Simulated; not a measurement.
# AlP: how well frozen cores do

Does the method matter for AlP? The same cell, functional and mesh are run with full-potential LAPW, PAW on the default files and datasets made for this crystal.

The COD entry's cell or inner coordinates are ideal or old and differ from later refinements, so a difference from it is no clean test against experiment.

Method: DFT PBE, scalar-relativistic.

**1. Starting point**

Symmetry: F-43m, No. 216, cubic system. The conventional cell has a = 5.451 Å, b = 5.451 Å, c = 5.451 Å, α = 90.00°, β = 90.00°, γ = 90.00°. Around Al (site symmetry -43m) lie 4 P at 2.36 Å. P (site symmetry -43m) is surrounded by 4 Al at 2.36 Å.

As a file:

```xyz
2
Lattice="0.0000 2.7255 2.7255 2.7255 0.0000 2.7255 2.7255 2.7255 0.0000" Properties=species:S:1:pos:R:3 pbc="T T T"
Al    0.0000    0.0000    0.0000
P     4.0882    4.0882    4.0882
```

The cell is a deposited one (Crystallography Open Database entry 9008831); the temperature and pressure of the measurement aren't taken into account, and nothing was relaxed.

Atoms are numbered in the order of the input: Al1, P2.

**2. Full-potential LAPW**

Input file input.yaml:

```yaml
crystal:
  lattice:
    - [0.0, 2.7255, 2.7255]
    - [2.7255, 0.0, 2.7255]
    - [2.7255, 2.7255, 0.0]
  atoms:
    - { symbol: Al, position: [0.0, 0.0, 0.0] }
    - { symbol: P, position: [0.75, 0.75, 0.75] }
kpoints:
  mp_grid: { grid: [12, 12, 12] }
  band_path:
    path:
      - [0.0, 0.0, 0.0]
      - [-0.5, -0.5, 0.0]
      - [-0.375, -0.375, 0.25]
      - [-0.375, 0.0, 0.375]
      - [0.0, 0.0, 0.0]
      - [0.0, 0.0, 0.5]
      - [-0.5, -0.25, 0.25]
      - [-0.5, -0.5, 0.0]
    npoints: 8
scf:
  occupations: { method: fermi_dirac, width: 0.03 }
hamiltonian:
  xc: pbe
  pseudopotentials: { kind: all_electron, lapw: { basis_error: 0.0005 } }
output:
  forces: true
  stress: true
  eigenvalues: true
  fatbands: true
  populations: true
  dos: { projected: true, de: 0.2, e_range: [-14, 8] }
```

**3. PAW on the default files**

input.yaml: that of step 2 with these lines changed.

```diff
@@ -25,3 +25,3 @@
   xc: pbe
-  pseudopotentials: { kind: all_electron, lapw: { basis_error: 0.0005 } }
+  pseudopotentials: { kind: paw }
 output:
@@ -30,4 +30,5 @@
   eigenvalues: true
-  fatbands: true
+  efg: { contact_densities: true }
   populations: true
+  bader: true
   dos: { projected: true, de: 0.2, e_range: [-14, 8] }
```

**4. Datasets made for this crystal**

input.yaml: that of step 3 with these lines changed.

```diff
@@ -25,3 +25,3 @@
   xc: pbe
-  pseudopotentials: { kind: paw }
+  pseudopotentials: { kind: all_electron, datasets: crystal }
 output:
@@ -31,4 +31 @@
   efg: { contact_densities: true }
-  populations: true
-  bader: true
-  dos: { projected: true, de: 0.2, e_range: [-14, 8] }
```

(Steps that only read results are left out.)

What does the calculation give? Wanted: pressure; gap; Bader charges.

The runs gave:

```
           quantity                                           value
           pressure  LAPW 2.68, PAW 2.74, crystal datasets 2.68 GPa
         gap (LAPW)                   1.57 eV, indirect from Γ to X
Bader charges (PAW)                           Al1 +2.11, P2 -2.11 e
```

What this shows: The pressure of 2.7 GPa pushes the cell to expand, with the atoms held in place. A gap opens: 1.57 eV, indirect from Γ to X. It is the Kohn-Sham gap of a semilocal functional, which mostly lies below the gap found in experiment. Measured gap of AlP: 2.505 eV (indirect; 4.2 K; a printed reference work, data compilation). This calculation gives 1.57 eV (-37.3 %). Semilocal functionals fall short of gaps. The calculation has no temperature and no excitons. P 3p states make 80 % of the projected weight in the top eV of the valence band. The projection holds only the free atom's occupied shells (Al 3s, Al 3p, P 3s, P 3p in this range). PAW lies +0.05 GPa from LAPW in pressure and less than 0.01 eV in the gap.

**Sources of the measured values.**

From a printed reference work, data compilation, for a bulk crystal of AlP: band gap 2.505 eV (indirect) at 4.2 K; band gap 3.62 ± 0.02 eV (an exciton energy, a little under the gap) at 77 K.

Run times: 3 timed runs behind this (inputs of 2 atoms) needed 11 to 24 s of wall time each, on one thread (processor not recorded). The program was a development build.
